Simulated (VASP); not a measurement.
Input of a VASP 6.6.1 run:

INCAR

```
SYSTEM = GaS
PREC = Accurate
ENCUT = 600
EDIFF = 1E-6
ISMEAR = 0
SIGMA = 0.03
LREAL = .False.
LASPH = .True.
NELM = 80
ALGO = Normal
ISIF = 3
LWAVE = .False.
LCHARG = .False.
GGA = PE
IBRION = 2
NSW = 90
EDIFFG = -0.01
LATTICE_CONSTRAINTS = .TRUE. .TRUE. .FALSE.
```

KPOINTS

```
regular mesh
0
Gamma
  12 12 1
  0 0 0
```

POSCAR

```
GaS
1.0
    3.5850000000      0.0000000000      0.0000000000
   -1.7925000000      3.1047010700      0.0000000000
    0.0000000000      0.0000000000     22.6500000000
S Ga
2 2
Direct
    0.3333333300      0.6666666700      0.3973509900
    0.3333333300      0.6666666700      0.6026490100
    0.6666666700      0.3333333300      0.4452538600
    0.6666666700      0.3333333300      0.5547461400
```

Potentials or basis: VASP PAW PBE potentials, release 64 (S, Ga_d).

The run is started by

```sh
$ cat potpaw_PBE.64/S/POTCAR potpaw_PBE.64/Ga_d/POTCAR > POTCAR
$ mpirun -np 1 vasp_std > vasp.out
```

Problem. Predict the space group after relaxing (to 0.05 Å).

Solution. P-6m2 (No. 187).

Problem. Estimate the relaxed cell.

Solution. a = 3.627 Å, b = 3.627 Å, c = 22.650 Å, α = 90.00°, β = 90.00°, γ = 120.00°.

Problem. What does it give for the relaxed volume?

Solution. 64.51 Å³/atom.

Forces in eV/Å, atoms in the order of the input:
```
S    0.000  0.000  0.003
S    0.000  0.000 -0.003
Ga   0.000  0.000  0.001
Ga   0.000  0.000 -0.001
```

PBE usually gives volumes a little too large and moduli too small. Zero-point motion and thermal expansion aren't in these numbers.

Timing: the PBE cell relaxation behind this (4 atoms in its input) took 11 min of wall time on one MPI rank of AMD EPYC 9R45 (Zen 5). The host was shared, so the time is rough.
